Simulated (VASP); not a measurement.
CuCl under changes of volume

One of the cells (21.675 Å³/atom); the others are scaled copies at fixed shape and fractional positions:

```
CELL_PARAMETERS angstrom
3.93589 0.00000 0.00000
-1.96795 3.40858 0.00000
0.00000 0.00000 6.46252
ATOMIC_POSITIONS crystal
Cu 0.66667 0.33333 0.50000
Cu 0.33333 0.66667 0.00000
Cl 0.66667 0.33333 0.88500
Cl 0.33333 0.66667 0.38500
```

| Property | Result |
| --- | --- |
| Program | VASP 6.6.1 |
| Functional | PBEsol |
| Potentials or basis | VASP PAW PBE potentials, release 64 (Cu, Cl) |
| Cutoff | 520 eV |
| k mesh | 8 × 8 × 4 |
| Occupations | fermi-dirac, width 0.05 eV |
| Spin | no spin polarisation |

```tsv
volume (Å³/atom)	energy over the lowest point (meV/atom)	pressure (GPa)	gap on the mesh (eV)	largest force (eV/Å)
19.975	0.00	-3.6	0.43	0.084
20.400	10.42	-4.4	0.40	0.063
20.825	22.94	-5.1	0.36	0.045
21.675	?	?	?	?
22.100	70.48	-6.8	0.28	0.001
22.525	88.91	-7.2	0.26	0.014
```

Q: What does the run at 21.675 Å³/atom give?

A: Energy over the lowest point 53.20 meV/atom; pressure -6.3 GPa; gap on the mesh 0.31 eV; largest force 0.013 eV/Å.

Worked out: A Birch-Murnaghan fit of order 3 (a polynomial in V^(-2/3)) to the other rows has no minimum within the range. It gives 53.21 meV/atom at 21.675 Å³/atom, against the run's 53.20, and -dE/dV = -6.3 GPa, against -6.3. A straight line through the other rows of the gap, of slope -1.43 eV per unit of ln V (its deformation potential), gives 0.31 eV, against the run's 0.31.

Energies are extrapolated to zero smearing.

Caveats: the PAW data sets were made with another functional, which shifts forces and pressure a little.

Cost: 6 timed runs behind this (PBEsol equation of state; inputs of 4 atoms) needed 39 to 51 s of wall time each (median 48 s), on one MPI rank of Intel Xeon Platinum 8488C (Sapphire Rapids). Launch command: `mpirun -np 1 vasp_std > vasp.out`. The hosts were shared, so the times are rough.
